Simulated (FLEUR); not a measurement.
# LaS (Fm-3m) in FLEUR: further runs

Aim: see how the results for LaS move with the level of theory and the settings. Levels: RPBE, PW91+D3. Tasks: band structure, equation of state.

All numbers are computed with FLEUR MaX-R8.1 (later development tree); they aren't measurements. Logs are shortened: lines on timing, memory, paths and dates and some standing lists are left out, and cuts for length are marked.

## (1) The structure

It takes space group Fm-3m (No. 225, cubic). The conventional cell has a = 5.854 Å, b = 5.854 Å, c = 5.854 Å, α = 90.00°, β = 90.00°, γ = 90.00°. La (site symmetry m-3m) is surrounded by 6 S at 2.93 Å. S (site symmetry m-3m) is surrounded by 6 La at 2.93 Å.

## (2) Band structure, RPBE

File inp.xml:

```xml
<?xml version="1.0" encoding="UTF-8" standalone="no"?>
<fleurInput fleurInputVersion="0.39">
   <comment>
      LaS                                                                                                 
   </comment>
   <calculationSetup>
      <cutoffs Kmax="4.45" Gmax="13.8" GmaxXC="13.8" numbands="0"/>
      <scfLoop itmax="60" minDistance="0.00001" maxIterBroyd="15" imix="Anderson" alpha="0.05" precondParam="0.0" spinf="2.0" sdNocoIR="T"/>
      <coreElectrons ctail="T" frcor="F" kcrel="0" coretail_lmax="0"/>
      <xcFunctional name="Rpbe" relativisticCorrections="F"/>
      <magnetism jspins="1"/>
      <soc l_soc="F" theta="0.0" phi="0.0" spav="F"/>
      <expertModes spex="0" secvar="F"/>
      <geometryOptimization l_f="F" forcealpha="1.0" forcemix="BFGS" epsdisp="0.00001" epsforce="0.00001"/>
      <ldaU l_linMix="F" mixParam="0.05" spinf="1.0"/>
   </calculationSetup>
   <cell>
      <bzIntegration valenceElectrons="17.0" mode="hist" fermiSmearingEnergy="0.00183747">
         <kPointListSelection listName="default-1"/>
         <!-- k-points included here -->
         <xi:include xmlns:xi="http://www.w3.org/2001/XInclude" href="kpts.xml"> </xi:include>
      </bzIntegration>
      <!-- symmetry operations included here -->
      <xi:include xmlns:xi="http://www.w3.org/2001/XInclude" href="sym.xml"> </xi:include>
      <bulkLattice scale="1.0">
         <bravaisMatrix>
            <row-1>    0.0000000000000000     5.5312283667041999     5.5312283667041999</row-1>
[... 32 lines left out ...]
         <lo type="SCLO" l="0" n="3" eDeriv="2"/>
         <lo type="SCLO" l="1" n="3" eDeriv="2"/>
         <lo type="SCLO" l="2" n="3" eDeriv="2"/>
         <lo type="SCLO" l="3" n="4" eDeriv="2"/>
      </species>
   </atomSpecies>
   <atomGroups>
      <atomGroup species="Lanthanum (La)">
         <relPos label="                   1">.0000000000 .0000000000 .0000000000</relPos>
         <force calculate="T" relaxXYZ="TTT"/>
      </atomGroup>
      <atomGroup species="Sulfur (S)">
         <relPos label="                   2">1.000/2.000 1.000/2.000 1.000/2.000</relPos>
         <force calculate="T" relaxXYZ="TTT"/>
      </atomGroup>
   </atomGroups>
   <output dos="F" band="F" slice="F">
      <checks vchk="F" cdinf="F"/>
      <bandDOS minEnergy="-.5*Htr" maxEnergy="0.5*Htr" sigma="0.015" storeEVData="T"/>
      <vacuumDOS vacdos="F" integ="F" star="F" nstars="0" locx1="0.0" locy1="0.0" locx2="0.0" locy2="0.0" nstm="0" tworkf="0.0"/>
      <unfoldingBand unfoldBand="F" supercellX="1" supercellY="1" supercellZ="1"/>
      <plotting iplot="0" polar="F">
         <plot TwoD="T" vec1="  1.0  0.0  0.0" vec2="  0.0  1.0  0.0" vec3="  0.0  0.0  1.0" zero="  0.0  0.0  0.0" file="plot"/>
      </plotting>
      <chargeDensitySlicing numkpt="0" minEigenval="0.0" maxEigenval="0.0" nnne="0" pallst="F"/>
      <specialOutput eonly="F"/>
      <moessbauerParams electricFieldGradient="T" isomerShift="T" coreHyperfine="T" valenceHyperfine="T"/>
      <magneticCircularDichroism mcd="F" energyLo="-10.0" energyUp="0.0"/>
   </output>
  <!-- We include the file relax.xml here to enable relaxations (see documentation) -->
  <xi:include xmlns:xi="http://www.w3.org/2001/XInclude" href="relax.xml"> <xi:fallback/> </xi:include>
</fleurInput>
```

File crystal.txt:

```
LaS
&input cartesian=F /
0.0000000000  2.9270000000  2.9270000000
2.9270000000  0.0000000000  2.9270000000
2.9270000000  2.9270000000  0.0000000000
1.8897261246
1.0 1.0 1.0

2
57 0.0000000000  0.0000000000  0.0000000000
16 0.5000000000  0.5000000000  0.5000000000

&kpt div1=8 div2=8 div3=8 gamma=T /
```

File inp.xml (bands):

```
<?xml version="1.0" encoding="UTF-8" standalone="no"?>
<fleurInput fleurInputVersion="0.39">
   <comment>
      LaS                                                                                                 
   </comment>
   <calculationSetup>
      <cutoffs Kmax="4.45" Gmax="13.8" GmaxXC="13.8" numbands="0"/>
      <scfLoop itmax="60" minDistance="0.00001" maxIterBroyd="15" imix="Anderson" alpha="0.05" precondParam="0.0" spinf="2.0" sdNocoIR="T"/>
      <coreElectrons ctail="T" frcor="F" kcrel="0" coretail_lmax="0"/>
      <xcFunctional name="Rpbe" relativisticCorrections="F"/>
      <magnetism jspins="1"/>
      <soc l_soc="F" theta="0.0" phi="0.0" spav="F"/>
      <expertModes spex="0" secvar="F"/>
      <geometryOptimization l_f="F" forcealpha="1.0" forcemix="BFGS" epsdisp="0.00001" epsforce="0.00001"/>
      <ldaU l_linMix="F" mixParam="0.05" spinf="1.0"/>
   </calculationSetup>
   <cell>
      <bzIntegration valenceElectrons="17.0" mode="hist" fermiSmearingEnergy="0.00183747">
         <kPointListSelection listName="path-1"/>
         <!-- k-points included here -->
         <xi:include xmlns:xi="http://www.w3.org/2001/XInclude" href="kpts.xml"> </xi:include>
      </bzIntegration>
      <!-- symmetry operations included here -->
      <xi:include xmlns:xi="http://www.w3.org/2001/XInclude" href="sym.xml"> </xi:include>
      <bulkLattice scale="1.0">
         <bravaisMatrix>
[... 31 lines left out ...]
         </electronConfig>
         <energyParameters s="3" p="3" d="3" f="4"/>
         <lo type="SCLO" l="0" n="3" eDeriv="2"/>
         <lo type="SCLO" l="1" n="3" eDeriv="2"/>
         <lo type="SCLO" l="2" n="3" eDeriv="2"/>
         <lo type="SCLO" l="3" n="4" eDeriv="2"/>
      </species>
   </atomSpecies>
   <atomGroups>
      <atomGroup species="Lanthanum (La)">
         <relPos label="                   1">.0000000000 .0000000000 .0000000000</relPos>
         <force calculate="T" relaxXYZ="TTT"/>
      </atomGroup>
      <atomGroup species="Sulfur (S)">
         <relPos label="                   2">1.000/2.000 1.000/2.000 1.000/2.000</relPos>
         <force calculate="T" relaxXYZ="TTT"/>
      </atomGroup>
   </atomGroups>
   <output dos="F" band="T" slice="F">
      <checks vchk="F" cdinf="F"/>
      <bandDOS minEnergy="-.5*Htr" maxEnergy="0.5*Htr" sigma="0.015" storeEVData="T"/>
      <vacuumDOS vacdos="F" integ="F" star="F" nstars="0" locx1="0.0" locy1="0.0" locx2="0.0" locy2="0.0" nstm="0" tworkf="0.0"/>
      <unfoldingBand unfoldBand="F" supercellX="1" supercellY="1" supercellZ="1"/>
      <plotting iplot="0" polar="F">
         <plot TwoD="T" vec1="  1.0  0.0  0.0" vec2="  0.0  1.0  0.0" vec3="  0.0  0.0  1.0" zero="  0.0  0.0  0.0" file="plot"/>
      </plotting>
      <chargeDensitySlicing numkpt="0" minEigenval="0.0" maxEigenval="0.0" nnne="0" pallst="F"/>
      <specialOutput eonly="F"/>
      <moessbauerParams electricFieldGradient="T" isomerShift="T" coreHyperfine="T" valenceHyperfine="T"/>
      <magneticCircularDichroism mcd="F" energyLo="-10.0" energyUp="0.0"/>
   </output>
  <!-- We include the file relax.xml here to enable relaxations (see documentation) -->
  <xi:include xmlns:xi="http://www.w3.org/2001/XInclude" href="relax.xml"> <xi:fallback/> </xi:include>
</fleurInput>
```

Potentials or basis: all-electron, FLAPW.

On the command line:

```bash
$ inpgen -f crystal.txt -profile fastHighL
$ # inp.xml edited to the form shown
$ fleur_MPI
$ fleur_MPI   # second run, on inp.xml (bands)
```

Log:

```text
Welcome to FLEUR        (www.flapw.de)
      MaX-Release 8.1          (www.max-centre.eu)

 ========== k-point set info ==========
 Selected k-point list: default-1
 k-point list type: mesh
 8 x 8 x 8
 Number of k points: 29

 ------------Calculation Setup---------------------------
 Number of MPI-tasks      :            1
 Number of PE/node        :            1
 Number of OMP-threads    :            1
 Most efficient MPI parallelization for:
           1          29
 Additional eigenvalue parallelization possible
 Number of basis functions:          601
 Approximate size of matrices (H+S) per k-point:         0.005 GB
 --------------------------------------------------------
 Iteration:     1   Distance:       5.07202700 me/bohr^3
 Iteration:     2   Distance:       4.63750216 me/bohr^3
 Iteration:     3   Distance:       2.31602952 me/bohr^3
 Iteration:     4   Distance:       0.96164734 me/bohr^3
 Iteration:     5   Distance:       0.87745683 me/bohr^3
 Iteration:     6   Distance:       0.24497240 me/bohr^3
 Iteration:     7   Distance:       0.25825008 me/bohr^3
 Iteration:     8   Distance:       0.02160599 me/bohr^3
 Iteration:     9   Distance:       0.02220049 me/bohr^3
 Iteration:    10   Distance:       0.00321038 me/bohr^3
 Iteration:    11   Distance:       0.00141122 me/bohr^3
 Iteration:    12   Distance:       0.00088120 me/bohr^3
 Iteration:    13   Distance:       0.00006341 me/bohr^3
 Iteration:    14   Distance:       0.00005005 me/bohr^3
 Iteration:    15   Distance:       0.00000479 me/bohr^3

 ********************************************************************
 Run finished successfully
 Stop message:
   all done
 ********************************************************************
```

output (bands):

```text
Welcome to FLEUR        (www.flapw.de)
      MaX-Release 8.1          (www.max-centre.eu)

 ========== k-point set info ==========
 Selected k-point list: path-1
 k-point list type: path
 Number of k points: 60

 ------------Calculation Setup---------------------------
 Number of MPI-tasks      :            1
 Number of PE/node        :            1
 Number of OMP-threads    :            1
 Most efficient MPI parallelization for:
           1           2           3           4           5           6          10          12          15          20          30          60
 Additional eigenvalue parallelization possible
 Number of basis functions:          601
 Approximate size of matrices (H+S) per k-point:         0.005 GB
 --------------------------------------------------------
 Fermi energy correction for metals:
 Fermi energy in bands.* files may not be consistent with last density.
 Please correct it manually (e.g. in band.gnu file).

 Note: Band structure data (together with different weights) is also stored in the banddos.hdf file.
       A convenient way of extracting and plotting the data from that file is by making use of the

 ********************************************************************
 Run finished successfully
 Stop message:
   Charge density postprocessing done.
 ********************************************************************
```

out.xml (last iteration):

```text
<iteration numberForCurrentRun="   15" overallNumber="   15">
         <energyParameters units="Htr">
            <atomicEP atomType="1" spin="1" branch="6s" branchLowest="-0.64" branchHighest="3.05" value="0.3370548487"/>
            <atomicEP atomType="1" spin="1" branch="5p" branchLowest="-6.67" branchHighest="0.09" value="-0.1714403687"/>
            <atomicEP atomType="1" spin="1" branch="5d" branchLowest="-3.14" branchHighest="1.25" value="0.4157780849"/>
            <atomicEP atomType="1" spin="1" branch="4f" branchLowest="-9.99" branchHighest="0.57" value="0.4950635952"/>
            <loAtomicEP atomType="1" spin="1" branch="5s" branchLowest="-9.12" branchHighest="-0.64" value="-0.7861544728"/>
            <heloAtomicEP atomType="1" spin="1" branch="6p" branchLowest="2.53" branchHighest="2.53" value="2.5282572286"/>
            <heloAtomicEP atomType="1" spin="1" branch="6p" branchLowest="2.53" branchHighest="2.53" value="2.5282572286"/>
            <loAtomicEP atomType="1" spin="1" branch="5d" branchLowest="-3.14" branchHighest="1.25" value="0.4145407309"/>
            <loAtomicEP atomType="1" spin="1" branch="4f" branchLowest="-9.99" branchHighest="0.57" value="0.4921256746"/>
            <atomicEP atomType="2" spin="1" branch="3s" branchLowest="-7.15" branchHighest="0.51" value="-0.1005082179"/>
            <atomicEP atomType="2" spin="1" branch="3p" branchLowest="-5.10" branchHighest="1.07" value="0.2158811583"/>
            <atomicEP atomType="2" spin="1" branch="3d" branchLowest="-9.99" branchHighest="1.79" value="0.4906910911"/>
            <atomicEP atomType="2" spin="1" branch="4f" branchLowest="-9.99" branchHighest="3.96" value="0.6646134864"/>
            <loAtomicEP atomType="2" spin="1" branch="3s" branchLowest="-7.15" branchHighest="0.51" value="-0.1005082179"/>
            <loAtomicEP atomType="2" spin="1" branch="3p" branchLowest="-5.10" branchHighest="1.07" value="0.2152852264"/>
            <loAtomicEP atomType="2" spin="1" branch="3d" branchLowest="-9.99" branchHighest="1.79" value="0.4906879608"/>
            <loAtomicEP atomType="2" spin="1" branch="4f" branchLowest="-9.99" branchHighest="3.96" value="0.6646158708"/>
         </energyParameters>
         <eigenvalues>
            <eigenvaluesAt spin="1" ikpt="1" k_x="0.00000000" k_y="0.00000000" k_z="0.00000000">
                      -0.7873087293       -0.1823329235       -0.1823329235       -0.1823329235       -0.0854147584
                       0.3061900727        0.3061900727        0.3061900727        0.4395695761        0.4395695761
                       0.4395695761        0.4733156389        0.4733156389        0.4807431708
            </eigenvaluesAt>
            <eigenvaluesAt spin="1" ikpt="2" k_x="0.00000000" k_y="0.00000000" k_z="0.12500000">
                      -0.7869039149       -0.1913133215       -0.1826296026       -0.1826296026       -0.0750759004
                       0.2884951641        0.2953108533        0.2953108533        0.4370356073        0.4475172533
                       0.4475172533        0.4849571989        0.4849571989        0.4894377395
            </eigenvaluesAt>
            <eigenvaluesAt spin="1" ikpt="3" k_x="0.00000000" k_y="0.00000000" k_z="0.25000000">
                      -0.7859199669       -0.2083766149       -0.1833384857       -0.1833384857       -0.0544913005
                       0.2549072853        0.2747631153        0.2747631153        0.4418210952        0.4667070589
                       0.4667070589        0.4960696507        0.4960696507        0.4994892570
            </eigenvaluesAt>
            <eigenvaluesAt spin="1" ikpt="4" k_x="0.00000000" k_y="0.00000000" k_z="0.37500000">
                      -0.7849263947       -0.2219793496       -0.1840371215       -0.1840371215       -0.0369156695
[... 39 lines left out ...]
            <totalCharge value="72.9999999916"/>
         </allElectronCharges>
         <moessbauerParams unitsHFF="kG" unitsIS="e/bohr^3" unitsEFG="Htr/bohr^2">
            <coreIsomerShift atomType="1" isTotal="360549.51357">
               <shell n="1" l="0" isomerShift="310746.69299"/>
               <shell n="2" l="0" isomerShift="38491.43412"/>
               <shell n="2" l="1" isomerShift="1252.23390"/>
               <shell n="3" l="0" isomerShift="7910.40837"/>
               <shell n="3" l="1" isomerShift="281.50721"/>
               <shell n="4" l="0" isomerShift="1805.70899"/>
               <shell n="3" l="2" isomerShift="0.00007"/>
               <shell n="4" l="1" isomerShift="61.52789"/>
               <shell n="4" l="2" isomerShift="0.00002"/>
            </coreIsomerShift>
            <coreIsomerShift atomType="2" isTotal="2941.73300">
               <shell n="1" l="0" isomerShift="2732.59190"/>
               <shell n="2" l="0" isomerShift="208.78096"/>
               <shell n="2" l="1" isomerShift="0.36014"/>
            </coreIsomerShift>
            <isomerShift atomType="1" nucleusRadius="0.0001223" averageDensity="360871.33865"/>
            <isomerShift atomType="2" nucleusRadius="0.0000750" averageDensity="2959.70680"/>
            <electricFieldGradient atomType="1" VXX="0.00000" VYY="0.00000" VZZ="0.00000" asymParam="0.00000">
            </electricFieldGradient>
            <electricFieldGradient atomType="2" VXX="0.00000" VYY="0.00000" VZZ="0.00000" asymParam="0.00000">
            </electricFieldGradient>
         </moessbauerParams>
         <totalEnergy                                    value="    -8897.4966253900" units="Htr">
            <sumOfEigenvalues                            value="    -5455.3409681721">
               <coreElectrons value="-5454.5046607474"/>
               <valenceElectrons value="-0.8363074247"/>
            </sumOfEigenvalues>
            <densityCoulombPotentialIntegral value="-14654.4914942207"/>
            <densityEffectivePotentialIntegral value="-14952.8022408863"/>
            <chargeDenXCDenIntegral value="-230.4234861691"/>
            <FockExchangeEnergyValence value="0.0000000000"/>
            <FockExchangeEnergyCore value="0.0000000000"/>
            <atomTypeDependentContributions atomType="1">
               <electronNucleiInteractionDifferentMTs value="10320.2431141086"/>
               <MadelungTerm value="-36.0003677474"/>
            </atomTypeDependentContributions>
            <atomTypeDependentContributions atomType="2">
               <electronNucleiInteractionDifferentMTs value="473.2570508325"/>
               <MadelungTerm value="-7.7881321361"/>
            </atomTypeDependentContributions>
            <tkbTimesEntropy value="0.0003890144"/>
            <freeEnergy value="-8897.4970144044"/>
            <extrapolationTo0K value="-8897.4968198972"/>
         </totalEnergy>
         <densityConvergence units="me/bohr^3">
            <chargeDensity spin="1" distance="0.0000047900"/>
         </densityConvergence>
      </iteration>
```

Run time: 58 s. Hardware: 1 thread of Arm Neoverse V1, shared host; peak memory 0.07 GiB.

What came out:

- Free energy: -242113.2279 eV
- Band gap along the path: none (metal or under the smearing width)
- Valence electrons inside the program's atomic spheres: La 8.31; S 4.64 (radii La 2.66, S 2.2 bohr)

Levels at the corners of the path, in eV from the Fermi level:
| point | band 4 | band 5 | band 6 | band 7 | band 8 | band 9 | band 10 | band 11 | band 12 | band 13 |
| --- | --- | --- | --- | --- | --- | --- | --- | --- | --- | --- |
| Γ | -16.70 | -14.07 | -3.41 | -3.41 | -3.41 | 0.22 | 0.22 | 0.22 | 1.14 | 1.14 |
| X | -16.97 | -13.96 | -3.81 | -3.46 | -3.46 | -1.84 | 1.70 | 1.72 | 1.84 | 1.84 |
| W | -17.18 | -13.40 | -4.83 | -3.88 | -3.88 | 0.47 | 0.47 | 1.77 | 1.77 | 1.83 |
| K | -16.90 | -13.44 | -4.54 | -4.16 | -3.90 | -0.49 | 1.47 | 1.61 | 1.78 | 1.83 |
| Γ | -16.70 | -14.07 | -3.41 | -3.41 | -3.41 | 0.22 | 0.22 | 0.22 | 1.14 | 1.14 |
| L | -16.76 | -12.56 | -5.83 | -4.86 | -4.86 | 1.13 | 1.52 | 1.52 | 1.86 | 1.86 |
| U | -16.90 | -13.44 | -4.54 | -4.16 | -3.90 | -0.49 | 1.47 | 1.61 | 1.78 | 1.83 |
| W | -17.18 | -13.40 | -4.83 | -3.88 | -3.88 | 0.47 | 0.47 | 1.77 | 1.77 | 1.83 |
| L | -16.76 | -12.56 | -5.83 | -4.86 | -4.86 | 1.13 | 1.52 | 1.52 | 1.86 | 1.86 |
| K | -16.90 | -13.44 | -4.54 | -4.16 | -3.90 | -0.49 | 1.47 | 1.61 | 1.78 | 1.83 |
| U | -16.90 | -13.44 | -4.54 | -4.16 | -3.90 | -0.49 | 1.47 | 1.61 | 1.78 | 1.83 |
| X | -16.97 | -13.96 | -3.81 | -3.46 | -3.46 | -1.84 | 1.70 | 1.72 | 1.84 | 1.84 |

Core levels (eV from the Fermi level):
| atom | levels |
| --- | --- |
| 1 La | 1s1/2 -38714.6, 2s1/2 -6154.7, 2p1/2 -5802.3, 2p3/2 -5389.4, 3s1/2 -1311.0, 3p1/2 -1162.8, 3p3/2 -1082.3, 4s1/2 -259.9, 3d3/2 -823.5, 3d5/2 -806.3, 4p1/2 -205.4, 4p3/2 -188.3, 4d3/2 -99.0, 4d5/2 -96.1 |
| 2 S | 1s1/2 -2400.3, 2s1/2 -206.2, 2p1/2 -151.4, 2p3/2 -150.2 |

Caveat: spin-orbit coupling is left out, which moves the levels of the heavy elements.

(Part 1 of 2 ends here.)
